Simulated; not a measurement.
# YbSb (Fm-3m): convergence test of the k-point mesh

How fine a k-point mesh does YbSb (Fm-3m) need? Aim: a convergence test of the k-point mesh, for YbSb (Fm-3m), run from a script.

Computed with an electronic-structure code, driven from Python. Level of theory: DFT PBEsol, plane waves, PAW.

### 1 Starting point

Symmetry: Fm-3m, No. 225, cubic system. Conventional cell: a = 6.080 Å, b = 6.080 Å, c = 6.080 Å, α = 90.00°, β = 90.00°, γ = 90.00°. Around Yb (site symmetry m-3m) lie 6 Sb at 3.04 Å. Sb (site symmetry m-3m) is surrounded by 6 Yb at 3.04 Å.

Input file ybsb.xyz:

```xyz
2
Lattice="0.0 3.04 3.04 3.04 0.0 3.04 3.04 3.04 0.0" Properties=species:S:1:pos:R:3 pbc="T T T"
Yb    3.04000000    3.04000000    3.04000000
Sb    0.00000000    0.00000000    0.00000000
```

### 2 The code

File ybsb_kconv.py:

```python
"""Convergence of YbSb with the k-point mesh."""

import warnings

import dft as az
from tabulate import tabulate

warnings.simplefilter("ignore", az.DeckWarning)

cell = az.Crystal.from_extxyz("ybsb.xyz")

calculation = (
    cell.calculation()
    .scf(tolerance=1e-09)
    .functional("pbesol")
    .basis(470)  # a bare number is in eV
    .occupations("fermi_dirac")
)

rows = []
for value in [(2, 2, 2), (3, 3, 3), (4, 4, 4), (5, 5, 5), (6, 6, 6), (8, 8, 8)]:
    summary = calculation.kpoints(*value).run(threads=1).report
    rows.append((value, summary["free_energy_ev"] / len(summary["lattice"]["sites"]), summary["n_iterations"], summary["n_kpoints"]))

print(tabulate(rows, headers=["mesh", "F/atom (eV)", "iterations", "k-points"], floatfmt=".4f", tablefmt="plain"))

# differences from the last row
for row in rows[:-1]:
    shift = 1000 * (row[1] - rows[-1][1])
    print(f"{row[0]}: {shift:+.2f} meV/atom" + ("  (within 2 meV)" if abs(shift) < 2 else ""))
```

### 3 The input behind the calls

The package turns the script's settings into the engine's input (first run):

```yaml
crystal:
  lattice:
    - [0.0, 3.04, 3.04]
    - [3.04, 0.0, 3.04]
    - [3.04, 3.04, 0.0]
  atoms:
    - { symbol: Yb, position: [0.5, 0.5, 0.5] }
    - { symbol: Sb, position: [0.0, 0.0, 0.0] }
basis:
  ecutwfc: 470.0
kpoints:
  mp_grid:
    grid: [2, 2, 2]
hamiltonian:
  xc: pbesol
scf:
  convergence:
    dr2_threshold: 1.0e-09
  occupations:
    method: fermi_dirac
```

### 4 Running it

Started as:

```
$ python ybsb_kconv.py
```

Output:

```text
mesh         F/atom (eV)    iterations    k-points
(2, 2, 2)    -10042.7766            10           3
(3, 3, 3)    -10043.1522             8           4
(4, 4, 4)    -10043.1925            10           8
(5, 5, 5)    -10043.2043             8          10
(6, 6, 6)    -10043.1970            10          16
(8, 8, 8)    -10043.1961            10          29
(2, 2, 2): +419.44 meV/atom
(3, 3, 3): +43.88 meV/atom
(4, 4, 4): +3.61 meV/atom
(5, 5, 5): -8.20 meV/atom
(6, 6, 6): -0.90 meV/atom  (within 2 meV)
```

It took 8.6 s on 1 thread of Arm Neoverse V2, shared host; peak memory 0.42 GiB.

### 5 Inputs of later runs

The engine's inputs for some of the other runs:

Run 2, against run 1:

```diff
@@ -13 +13 @@
-    grid: [2, 2, 2]
+    grid: [3, 3, 3]
```

Run 5, against run 1:

```diff
@@ -13 +13 @@
-    grid: [2, 2, 2]
+    grid: [6, 6, 6]
```

Run 6, against run 1:

```diff
@@ -13 +13 @@
-    grid: [2, 2, 2]
+    grid: [8, 8, 8]
```

### 6 The engine's runs

From the records of these 6 runs:

| run | k mesh | energy from run 6 (meV/atom) | SCF cycles | CPU time (s) |
| --- | --- | --- | --- | --- |
| 1 | [2, 2, 2] | 419.44 | 10 | 0.64 |
| 2 | [3, 3, 3] | 43.88 | 8 | 0.49 |
| 3 | [4, 4, 4] | 3.61 | 10 | 0.89 |
| 4 | [5, 5, 5] | -8.20 | 8 | 0.94 |
| 5 | [6, 6, 6] | -0.90 | 10 | 1.5 |
| 6 | [8, 8, 8] | 0.00 | 10 | 2.5 |

Energies are free energies F = E - TS of the smeared occupations. 

### 7 Outcome

```
                              quantity           value
                         runs compared               6
       last run but one, from the last  -0.90 meV/atom
within 5 meV/atom of the last run from       [6, 6, 6]
```

From 6×6×6 on it stays within 2 meV an atom of the value at 8×8×8; the first row (2×2×2) is off by 419.4 meV and the last but one by 0.90 meV. That rests on few rows after larger swings, so the series isn't shown to be converged. This holds for F at a smearing of 0.1 eV; a narrower one needs a denser mesh. It goes up and down, since the sum over k-points isn't variational. What to keep in mind:
- Semilocal functionals put the nearly full 4f shell of Yb too close to the Fermi level.
- Shifts are counted from the finest mesh, which is itself no proven limit.
